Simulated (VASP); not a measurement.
A run of VASP 6.6.1 is set up as follows.

The input INCAR:

```
SYSTEM = Na3BrO
ALGO = Normal
EDIFF = 1E-6
ENCUT = 520
GGA = PE
ISIF = 2
ISMEAR = 0
LASPH = .True.
LCHARG = .False.
LREAL = .False.
LWAVE = .False.
NBANDS = 25
NELM = 100
PREC = Accurate
SIGMA = 0.01
```

File KPOINTS:

```
k-points
0
Gamma
  4 4 4
  0 0 0
```

POSCAR

```
Na3BrO
1.0
    4.7076501576      0.0000000000      0.0000000000
    0.0000000000      4.7076501576      0.0000000000
    0.0000000000      0.0000000000      4.7076501576
Na Br O
3 1 1
Direct
    0.0000000000      0.5000000000      0.5000000000
    0.5000000000      0.0000000000      0.5000000000
    0.5000000000      0.5000000000      0.0000000000
    0.0000000000      0.0000000000      0.0000000000
    0.5000000000      0.5000000000      0.5000000000
```

Potentials or basis: VASP PAW PBE potentials, release 64 (Na_pv, Br, O).

The run is started by

```bash
$ cat potpaw_PBE.64/Na_pv/POTCAR potpaw_PBE.64/Br/POTCAR potpaw_PBE.64/O/POTCAR > POTCAR
$ mpirun -np 1 vasp_std > vasp.out
```

**Question.** Estimate the band gap on the k mesh.

**Answer.** 1.69 eV, direct.

**Question.** Estimate the pressure.

**Answer.** -1.7 GPa.

The PBE single point behind this (5 atoms in its input) took 23 s of wall time on one MPI rank of Intel Xeon Platinum 8259CL (Skylake/Cascade Lake). The host was shared with other jobs, which can slow a run.
